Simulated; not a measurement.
# InSe (C2/m): notebook

The runs below take InSe through band structure, single point, equation of state, with r2SCAN, PBEsol.

Program: an electronic-structure code. These are calculated values, not measurements. Logs are shortened: lines on timing, memory, paths and dates and some standing lists are left out, and cuts for length are marked.

**1. The crystal as given**

The structure is monoclinic, space group C2/m (No. 12). Conventional cell: a = 11.653 Å, b = 4.109 Å, c = 5.073 Å, α = 90.00°, β = 109.86°, γ = 90.00°. In (site symmetry m) is surrounded by 3 Se at 2.68 to 2.69 Å and 1 In at 2.80 Å. Se (site symmetry m) has 3 In at 2.68 to 2.69 Å as nearest neighbours.

The cell comes from a database or a generator and needn't be the stable form of this composition.

**2. Band structure, r2SCAN**

File input.yaml:

```yaml
crystal:
  lattice:
    - [5.8263928781, -2.054648955, 0.0]
    - [5.8263928781, 2.054648955, 0.0]
    - [-1.723233014, 0.0, 4.7713478577]
  atoms:
    - { symbol: In, position: [0.88820325, 0.88820325, 0.04684136] }
    - { symbol: In, position: [0.11179675, 0.11179675, 0.95315864] }
    - { symbol: Se, position: [0.66092759, 0.66092759, 0.66895562] }
    - { symbol: Se, position: [0.33907241, 0.33907241, 0.33104438] }
hamiltonian:
  xc: r2scan
  pseudopotentials: { kind: paw }
kpoints:
  mp_grid: { grid: [7, 7, 6] }
  band_path:
    path:
      - [[0.0, 0.5, 0.0], [0.0, 0.0, 0.0], [0.0, 0.0, -0.5]]
      - [[0.0, 0.5, -0.5], [0.0, 0.0, 0.0], [-0.5, -0.5, 0.5]]
      - [[-0.5, 0.0, 0.5], [0.0, 0.0, 0.0], [-0.5, -0.5, 0.0]]
      - [[-0.5, 0.0, 0.0], [0.0, 0.0, 0.0]]
    npoints: 14
scf:
  occupations: { method: fermi_dirac, width: 0.05 }
  n_extra_bands: 10
output:
  forces: true
  stress: true
  eigenvalues: true
  fatbands: false
  write_density: true
  write_potential: true
  elf: true
  volumetric_format: npy
```

Potentials or basis: built-in PAW.

The run is started by

```sh
dft run input.yaml --threads 2 --pin off --max-ram 5632MiB --backend cpu --events-out ev --progress --plain --runs-dir out
```

Log:

```text
Warning: RAYON_NUM_THREADS=2 ignored (pool sized by the plan → 2); use --threads N
scf.n_extra_bands = 10 over 29 filled bands (N_el = 58.0): the run solves 39 bands
Engine: dft, x86_64-unknown-linux-gnu
Pseudopotentials: kind: paw
Pseudopotential: In, paw, valence charge 13, recommended cutoff 500 eV (meta_gga), In.paw
Pseudopotential: Se, paw, valence charge 16, recommended cutoff 500 eV (meta_gga), Se.paw
Functional definition: r2SCAN
  parameter k0 = 0.174
  parameter k1 = 0.065
  parameter a1 = 4.9479
  exchange = r2scan_x(k0 = k0, k1 = k1, a1 = a1)
  correlation = r2scan_c
Crystal: 4 atoms, lattice volume = 114.237 Å³
Basis set: ecut = 500 eV, 2887 PW (Γ), exchange–correlation on 192×192×160 points (64 copies of the dense FFT grid, shifted against one another)
Bands: 39, of which v1, the nominal top of the filled ones, is band 29 counted from 1 (28 counted from 0)
Symmetry: 4 space group operations
Space group: C2/m (ITA 12), of the structure as read, at distance tolerance 4.9e-5 Å
k-points: 88 of 294
Non-local potential: In, projectors of the file, l = 0: 2, l = 1: 2, l = 2: 2, l = 3: 2
Non-local potential: Se, projectors of the file, l = 0: 2, l = 1: 2, l = 2: 3, l = 3: 1
PAW form: soft (Blöchl's): semilocal exchange-correlation on the pseudo side does not see the compensation charge
PAW frozen core: In, regenerated for the run's functional (the file was generated under x = pbe(κ = 0.804, μ = 0.2195149727645171), c = pbe(β = 0.06672455060314922))
PAW frozen core: Se, regenerated for the run's functional (the file was generated under x = pbe(κ = 0.804, μ = 0.2195149727645171), c = pbe(β = 0.06672455060314922))
PAW one-centre angular grid: In, 590 points (default); XC on 289 of its mesh's 2783 points in the sphere
PAW one-centre angular grid: Se, 590 points (default); XC on 160 Gauss nodes
Initial density: superposition of atomic densities (neutral atoms: chi_scale 0, normalization atom), corrected by the library's trained network
Initial wavefunctions: pseudopotential atomic-orbital guess
Functional: x = r2scan, c = r2scan; τ floored in thin density (d = 2e-4 eV/Å³)
SCF iter   1: F=—  HF=-22182.481591 eV  |F-HF|=—  |Δ(HF+E_count)|=         —  Δρ=6.92e-3  dr2=4.58e-2  dr2_τ=1.38e-2  ethr=1.77e-3  ⟨swp⟩=6.9  Hψ=15172  notcnv=0  defer=96
preconditioner: auto → Resta (q_TF=auto, 2.437 Å⁻¹)  ε∞=2.7  [insulator: Δε(μ)=1.509 eV  Ē_g=16.377 eV  σ=0.050 eV  W_gap=1.00  n_scr=32 (ndim 8)  ℏωp=21.4 eV  f_vac=0.050  D(μ)=0.00/eV (n_scr^D=0)  ε∞_Penn≈2.7]
SCF iter   2: F=—  HF=-22182.492332 eV  |F-HF|=—  |Δ(HF+E_count)|=   1.07e-2  Δρ=2.76e-3  dr2=7.46e-3  dr2_τ=3.61e-4  ethr=7.90e-5  ⟨swp⟩=2.0  Hψ=6462  notcnv=0  defer=246
SCF iter   3: F=—  HF=-22182.492855 eV  |F-HF|=—  |Δ(HF+E_count)|=   5.23e-4  Δρ=8.26e-4  dr2=6.78e-4  dr2_τ=1.52e-5  ethr=1.29e-5  ⟨swp⟩=3.0  Hψ=5010  notcnv=0  defer=246
SCF iter   4: F=—  HF=-22182.493002 eV  |F-HF|=—  |Δ(HF+E_count)|=   1.48e-4  Δρ=2.04e-4  dr2=4.15e-5  dr2_τ=1.54e-6  ethr=1.17e-6  ⟨swp⟩=3.0  Hψ=5738  notcnv=0  defer=246
SCF iter   5: F=—  HF=-22182.493007 eV  |F-HF|=—  |Δ(HF+E_count)|=   4.47e-6  Δρ=5.89e-5  dr2=4.18e-6  dr2_τ=1.58e-7  ethr=7.15e-8  ⟨swp⟩=2.0  Hψ=5533  notcnv=0  defer=246
SCF iter   6: F=—  HF=-22182.493009 eV  |F-HF|=—  |Δ(HF+E_count)|=   1.61e-6  Δρ=1.53e-5  dr2=2.96e-7  dr2_τ=8.83e-9  ethr=7.21e-9  ⟨swp⟩=2.0  Hψ=4763  notcnv=0  defer=246
SCF iter   7: F=-22182.493009 eV  HF=-22182.493009 eV  |F-HF|=4.79e-9  |Δ(HF+E_count)|=   2.83e-7  Δρ=3.24e-6  dr2=1.28e-8  dr2_τ=6.11e-10  ethr=1.72e-10  ⟨swp⟩=13.8  Hψ=25431  notcnv=0
SCF 1 converged in 7 iterations: F = -22182.493009 eV  dr2 = 1.28e-8
NSCF: frozen V_eff on 102 k-points
SCF converged after 7 iterations
Free energy (F): -22182.493009 eV
Harris-Foulkes:  -22182.493009 eV  (|F-HF|=4.79e-9)
Internal energy: -22182.493009 eV  (E = F + TS)
E sigma→0 (E₀):  -22182.493009 eV
Fermi energy:    7.720449 eV
--- Per-component energies (eV) ---
  E_band       = -934.536678
  E_kinetic    = 722.096907
  E_local      = -7773.671135  (includes V_loc(G=0)·N_el)
  E_nonlocal   = -454.850126
  E_hartree    = 3591.439533
  E_xc         = -597.750757
  E_vxc        = -423.563694  (∫ρ·V_xc dr)
  E_paw        = -12219.338159  (= ΣΔE_a)
  E_vpaw       = -212.413008  (= ΣTr[D̂ρ^β])
  E_aug_tail   = -0.000397  (compensation charges beyond the density's cutoff)
  E_vtau       = 24.988003  (kinetic-family band-sum trace: ∫τ·v_τ [+ j·A + Jᵃ·Aᵃ] dr)
  E_ewald      = -5448.820425
  E_core_change = -1.598449  (= ΣΔE_core)
  E_smearing   = -0.000000  (= −TS)
  E_closure    = 0.000000  (closes the sum)
  Σ components = -22182.493009   (vs F -22182.493009, Δ=0.00e0)
--- Forces (eV/Å), atoms counted from 1 ---
  atom   1  In    -0.02324348     0.00000000    -0.00402613
  atom   2  In     0.02324348    -0.00000000     0.00402613
  atom   3  Se     0.02478258     0.00000000     0.00275658
  atom   4  Se    -0.02478258    -0.00000000    -0.00275658
  max |Σ_I F_I| component: 4.34e-19 eV/Å
--- Stress (GPa, compression-positive) ---
       -0.161083      -0.000000       0.007777
       -0.000000      -0.141490       0.000000
        0.007777       0.000000      -0.046461
  P = ⅓ Tr σ = -0.1163 GPa (-1.163 kbar)
--- Band table (eV; the first three rows and the last of 88) ---
  k-point 0: bands = ["-40.7919", "-40.7916", "-40.7914", "-40.7912", "-40.7660", "-40.7656", "-40.7655", "-40.7652", "-40.7535", "-40.7535", "-8.0859", "-7.9666", "-7.7757", "-7.7425", "-7.7013", "-7.7013", "-7.6494", "-7.5925", "-7.5651", "-7.4057", "-6.6640", "-4.9308", "2.2560", "3.0771", "3.2908", "4.6996", "4.9149", "5.5852", "5.7660", "9.9975", "10.2605", "11.0643", "12.1670", "12.8982", "12.9819", "14.2381", "15.7702", "17.1937", "17.7603"]
  k-point 1: bands = ["-40.7919", "-40.7916", "-40.7914", "-40.7912", "-40.7660", "-40.7656", "-40.7655", "-40.7652", "-40.7536", "-40.7535", "-8.0903", "-7.9658", "-7.7763", "-7.7413", "-7.7030", "-7.7012", "-7.6488", "-7.5922", "-7.5649", "-7.4080", "-6.5651", "-5.0435", "1.9692", "2.8394", "3.4983", "4.9576", "5.0538", "5.7918", "6.0095", "9.4950", "9.6629", "11.4915", "11.8175", "12.8667", "13.8013", "14.4176", "15.5536", "16.1079", "16.9176"]
  k-point 2: bands = ["-40.7920", "-40.7916", "-40.7914", "-40.7912", "-40.7660", "-40.7657", "-40.7655", "-40.7652", "-40.7536", "-40.7535", "-8.0981", "-7.9643", "-7.7773", "-7.7387", "-7.7063", "-7.7007", "-7.6476", "-7.5918", "-7.5646", "-7.4127", "-6.3076", "-5.3293", "1.5409", "2.4496", "4.1271", "5.0570", "5.6369", "5.8276", "6.4187", "8.8405", "9.1159", "11.3758", "11.5498", "13.5298", "14.0452", "14.1036", "15.5366", "16.3608", "16.8042"]
  k-point 87: bands = ["-40.7920", "-40.7915", "-40.7915", "-40.7911", "-40.7658", "-40.7658", "-40.7654", "-40.7653", "-40.7536", "-40.7535", "-8.0676", "-7.9321", "-7.8313", "-7.8163", "-7.7666", "-7.6894", "-7.6647", "-7.5949", "-7.5129", "-7.3958", "-6.1200", "-5.1665", "0.9282", "2.1134", "4.1040", "4.2721", "5.7325", "6.3485", "6.6287", "9.3512", "10.9960", "11.0037", "11.6894", "13.1593", "13.3271", "14.3183", "15.5731", "15.7838", "16.7461"]
```

Run time: 17 s. Hardware: 2 threads of Intel Xeon 6975P-C (Granite Rapids), shared host; peak memory 1 GiB.

Results:

* Free energy: -22182.4930 eV
* Pressure: -0.1 GPa
* Largest force: 0.025 eV/Å
* Band gap on the k mesh: 1.51 eV, indirect (least direct gap 1.62 eV)
* Band gap along the path: 1.51 eV, indirect (least direct gap 1.77 eV)

Forces in eV/Å, atoms in the order of the input:
```
In  -0.023  0.000 -0.004
In   0.023  0.000  0.004
Se   0.025  0.000  0.003
Se  -0.025  0.000 -0.003
```

Levels at the corners of the path, in eV from the valence-band top:
| point | band 25 | band 26 | band 27 | band 28 | band 29 | band 30 | band 31 | band 32 | band 33 | band 34 |
| --- | --- | --- | --- | --- | --- | --- | --- | --- | --- | --- |
| X | -2.48 | -2.21 | -1.85 | -1.57 | -1.19 | 2.01 | 2.81 | 4.06 | 4.16 | 4.91 |
| Γ | -3.65 | -2.24 | -2.03 | -1.36 | -1.17 | 3.06 | 3.32 | 4.12 | 5.23 | 5.96 |
| Y | -2.21 | -1.82 | -1.44 | -1.11 | -0.37 | 1.51 | 2.45 | 4.11 | 4.29 | 6.86 |
| L | -3.36 | -2.96 | -2.18 | -2.09 | -1.32 | 2.82 | 3.78 | 4.01 | 5.26 | 6.65 |
| Γ | -3.65 | -2.24 | -2.03 | -1.36 | -1.17 | 3.06 | 3.32 | 4.12 | 5.23 | 5.96 |
| Z | -2.26 | -1.72 | -1.34 | -0.74 | -0.45 | 2.52 | 3.49 | 3.83 | 5.13 | 6.15 |
| N | -3.36 | -2.96 | -2.18 | -2.09 | -1.32 | 2.82 | 3.78 | 4.01 | 5.26 | 6.65 |
| Γ | -3.65 | -2.24 | -2.03 | -1.36 | -1.17 | 3.06 | 3.32 | 4.12 | 5.23 | 5.96 |
| M | -2.42 | -2.36 | -1.22 | -0.73 | -0.04 | 1.88 | 3.06 | 3.85 | 4.38 | 6.05 |
| R | -2.48 | -2.21 | -1.85 | -1.57 | -1.19 | 2.01 | 2.81 | 4.06 | 4.16 | 4.91 |
| Γ | -3.65 | -2.24 | -2.03 | -1.36 | -1.17 | 3.06 | 3.32 | 4.12 | 5.23 | 5.96 |

Caveat: spin-orbit coupling is left out, which moves the levels of the heavy elements; the PAW data sets come from PBE, with cores solved anew for the run's functional, which leaves a small shift of forces and pressure.

**3. Single point, r2SCAN, 26.85 Å³/atom (volume scaled by 0.94)**

File input.yaml:

```yaml
crystal:
  lattice:
    - [5.7074535273, -2.0127055746, 0.0]
    - [5.7074535273, 2.0127055746, 0.0]
    - [-1.6880551226, 0.0, 4.6739460813]
  atoms:
    - { symbol: In, position: [0.88820325, 0.88820325, 0.04684136] }
    - { symbol: In, position: [0.11179675, 0.11179675, 0.95315864] }
    - { symbol: Se, position: [0.66092759, 0.66092759, 0.66895562] }
    - { symbol: Se, position: [0.33907241, 0.33907241, 0.33104438] }
hamiltonian:
  xc: r2scan
  pseudopotentials: { kind: paw }
kpoints:
  mp_grid: { grid: [7, 7, 6] }
scf:
  occupations: { method: fermi_dirac, width: 0.05 }
output:
  forces: true
  stress: true
  eigenvalues: true
  write_density: true
  write_potential: true
  elf: true
  volumetric_format: npy
```

Potentials or basis: built-in PAW.

The run is started by

```sh
dft run input.yaml --threads 2 --pin off --max-ram 5632MiB --backend cpu --events-out ev --progress --plain --runs-dir out
```

Run time: 12 s. Hardware: 2 threads of Intel Xeon 6975P-C (Granite Rapids), shared host; peak memory 0.96 GiB.

It converged, with:

```yaml
Free_energy: -22182.4206 eV
Pressure: 3.7 GPa
Largest_force: 0.530 eV/Å
Band_gap_on_the_k_mesh: 1.63 eV, indirect (least direct gap 1.84 eV)
```

Caveat: odd divisions of the mesh miss points on the zone boundary, where band edges often lie, so the gap on the mesh can be too wide; spin-orbit coupling is left out, which moves the levels of the heavy elements; the PAW data sets come from PBE, with cores solved anew for the run's functional, which leaves a small shift of forces and pressure.

[end of part 1 of 2]
